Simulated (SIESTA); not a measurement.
Crystal: PdRh.

```
Pd Rh
1.0
     1.37921    0.79629    4.49525
    -1.37921    0.79629    4.49525
     0.00000   -1.59258    4.49525
Pd Rh
1 1
Cartesian
  0.0000 0.0000 0.0000
  0.0000 0.0000 6.7429
```

The cell comes from a database or a generator and needn't be the stable form of this composition.

* Program: SIESTA 5.4.2
* Task: single point
* Functional: PBEsol
* Potentials or basis: PseudoDojo 0.4 standard (PBEsol files)
* Basis: DZP (energy shift 0.003 Ry; two zetas on semicore shells)
* Grid cutoff: 800 Ry
* Energy shift: 0.003 Ry
* k mesh: 11 × 11 × 11
* Occupations: fermi-dirac, width 0.05 eV
* Spin: no spin polarisation

On this cell: pressure -9.8 GPa; largest force under 0.003 eV/Å; band gap on the k mesh none (metal or under the smearing width).

The same run follows on a disturbed copy (atoms moved at random, drawn with an rms of 0.05 Å):

```
Pd Rh
1.0
     1.37921    0.79629    4.49525
    -1.37921    0.79629    4.49525
     0.00000   -1.59258    4.49525
Pd Rh
1 1
Direct
  0.00684 0.99841 0.98994
  0.51873 0.48801 0.49523
```

Question: What does the disturbed cell give?

Answer: The energy (extrapolated to zero smearing) moves by +3.1 meV/atom; pressure -9.6 GPa; largest force 0.331 eV/Å; band gap on the k mesh none (metal or under the smearing width).

Forces on the atoms (eV/Å):
```
Pd   0.088 -0.021  0.319
Rh  -0.088  0.021 -0.319
```

Stress tensor (GPa, compression positive):
```
-10.04  -0.06   0.11
 -0.06 -10.08  -0.05
  0.11  -0.05  -8.69
```

Caveats: the basis of atomic orbitals isn't converged, which shifts pressures, moduli and gaps.

Cost: of two timed runs behind this (PBEsol single point; inputs of 2 atoms), the shorter took 4.2 min of wall time and the longer 4.6 min, on one thread of Intel Xeon Platinum 8488C (Sapphire Rapids). Launch command: `siesta PdRh.fdf > PdRh.out 2>&1`. The hosts were shared with other jobs, which can slow a run.
